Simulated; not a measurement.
# CrB4 (Immm): equation of state

How stiff is CrB4 in PBEsol, and what volume does it want? The cell is scaled to several volumes.

Program: an electronic-structure code. These are calculated values, not measurements. Logs are shortened: lines on timing, memory, paths and dates and some standing lists are left out, and cuts for length are marked.

**1. The structure**

It takes space group Immm (No. 71, orthorhombic). Conventional cell: a = 2.872 Å, b = 4.748 Å, c = 5.486 Å, α = 90.00°, β = 90.00°, γ = 90.00°. Cr (site symmetry mmm) has 12 B at 2.10 to 2.22 Å as nearest neighbours. Around B (site symmetry m) lie 4 B at 1.71 to 1.85 Å.

**2. Equation of state, PBEsol, collinear spin, ferromagnetic start**

Potentials or basis: all-electron LAPW, scalar-relativistic.

No new run: the results of the series are fitted here.

Results:

* Equilibrium volume: 7.29 Å³/atom
* Bulk modulus at fixed shape and positions: 297 GPa
* Pressure derivative of the bulk modulus: 3.8

Energy against volume, from the lowest point:
| volume (Å³/atom) | energy (meV/atom) |
| --- | --- |
| 7.031 | 8.75 |
| 7.181 | 1.32 |
| 7.330 | 0.00 |
| 7.480 | 4.23 |
| 7.629 | 13.49 |
| 7.779 | 27.30 |
| 7.929 | 45.24 |

Caveat: the cell was scaled at fixed shape and fractional positions, which overstates the stiffness of a crystal with free parameters, most of all of layers and chains; the starting moments weren't kept.

The PBEsol equation of state behind this (5 atoms in its input) took 8.1 min on 4 threads of Intel Xeon Platinum 8488C (Sapphire Rapids). The host was shared, so the time is rough. The program was a development build.
